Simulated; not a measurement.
ThSO:

```
CELL_PARAMETERS angstrom
3.96300 0.00000 0.00000
0.00000 3.96300 0.00000
0.00000 0.00000 6.74600
ATOMIC_POSITIONS crystal
Th 0.50000 0.00000 0.80000
Th 0.00000 0.50000 0.20000
S 0.50000 0.00000 0.35300
S 0.00000 0.50000 0.64700
O 0.50000 0.50000 0.00000
O 0.00000 0.00000 0.00000
```

```yaml
Program: an electronic-structure code
Task: single point
Functional: PBE
Potentials_or_basis: built-in PAW
Cutoff: "420 eV (not typed: the program's choice for these potentials)"
k_mesh: 7 × 7 × 4
Occupations: fermi-dirac, width 0.05 eV
Spin: no spin polarisation
```

On this cell: pressure 2.2 GPa; largest force 0.527 eV/Å; band gap on the k mesh 0.97 eV, direct.

The same run follows on a disturbed copy (atoms moved at random, drawn with an rms of 0.05 Å):

```
Th S O
1.0
     3.96300    0.00000    0.00000
     0.00000    3.96300    0.00000
     0.00000    0.00000    6.74600
Th S O
2 2 2
Direct
  0.50090 0.00120 0.80563
  0.99564 0.49372 0.20628
  0.50482 0.01504 0.35307
  0.00659 0.49651 0.64226
  0.49246 0.50041 0.99356
  0.00767 0.99224 0.00214
```

Task: What does the disturbed cell give?

Result: The energy moves by +7.8 meV/atom; pressure 2.4 GPa; largest force 0.631 eV/Å; band gap on the k mesh 1.01 eV, direct.

Forces on the atoms (eV/Å):
```
Th   0.046 -0.104 -0.425
Th   0.182  0.255 -0.447
S   -0.091 -0.377  0.490
S   -0.110  0.111 -0.299
O    0.322 -0.094  0.534
O   -0.349  0.209  0.147
```

Stress tensor (GPa, compression positive):
```
2.80 0.07 0.29
0.07 2.37 0.12
0.29 0.12 2.06
```

Caveats: odd divisions of the mesh miss points on the zone boundary, where band edges often lie, so the gap on the mesh can be too wide; spin-orbit coupling is left out, which moves the levels of the heavy elements.

A k mesh can miss the band edges.

Of two timed runs behind this (PBE single point; inputs of 6 atoms), the shorter needed 3.7 s of wall time and the longer 19 s, on 2 threads of Intel Xeon Platinum 8375C (Ice Lake). Launch command: `dft run input.yaml --threads 2 --pin off --max-ram 5120MiB --backend cpu --events-out ev --progress --plain --runs-dir out`. The hosts were shared, and the program was a development build.
